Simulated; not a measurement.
An input for the program (SiOs):

File input.yaml:

```yaml
crystal:
  lattice: { a: 2.937789, b: 2.937789, c: 2.937789, alpha: 90.0, beta: 90.0, gamma: 90.0 }
  space_group: 221
  reduce_to_primitive: true
  atoms:
    - { symbol: Os, wyckoff: "1a", position: [0.0, 0.0, 0.0] }
    - { symbol: Si, wyckoff: "1b", position: [0.5, 0.5, 0.5] }
hamiltonian:
  xc: r2scan
  pseudopotentials: { kind: paw, accuracy: stringent }
kpoints:
  mp_grid: { grid: [9, 9, 9] }
scf:
  occupations: { method: methfessel_paxton, width: 0.1 }
  n_extra_bands: 6
output:
  forces: true
  stress: true
  eigenvalues: true
  dos: { projected: false, de: 0.05, nscf_kmesh: { grid: [14, 14, 14] } }
```

Potentials or basis: SSSP precision PAW.

Command:

```sh
$ dft run input.yaml --threads 1 --pin off --max-ram 2560MiB --backend cpu --events-out ev --progress --plain --runs-dir out
```

How does this run end?

The run stopped without a result. It printed:

Output:

```text
Error: no pseudopotential record for Os at <dir> Nothing was run.
  By this build's list the table `kind: paw`, `accuracy: stringent` of `hamiltonian.pseudopotentials` has no Os in this build's library.
Fix: take Os from another table that serves this run, or name a record of your own for Os alone.
  `kind`, and `accuracy` or `source` (`level` with this project's own files alone, `core` of norm-conserving files with no table named), under `hamiltonian.pseudopotentials` apply to every element of the deck. For PBE this build's library has files of Os, which may not all serve this run, under
    kind: paw      source: dft or jth (the limits of `source: dft`: that key's Limitations)
    kind: nc       source: dft or spms, or accuracy: standard or stringent
  To change Os alone, name a record of the deck's `kind` under `hamiltonian.pseudopotentials.paw`, as `Os: <path>` (`python -m dft.pseudopotential add <file.upf> <file.paw>` makes one from a UPF file).
  `python` is the interpreter of the environment that holds the engine's wheel, or a checkout's `.venv/bin/python`.
```

The run behind this (2 atoms in its input) lasted 0.06 s of wall time on one thread of AMD EPYC 7B13 (Zen 3), with a peak memory of 0.089 GiB. The host was shared, so the time is rough. The program was a development build.
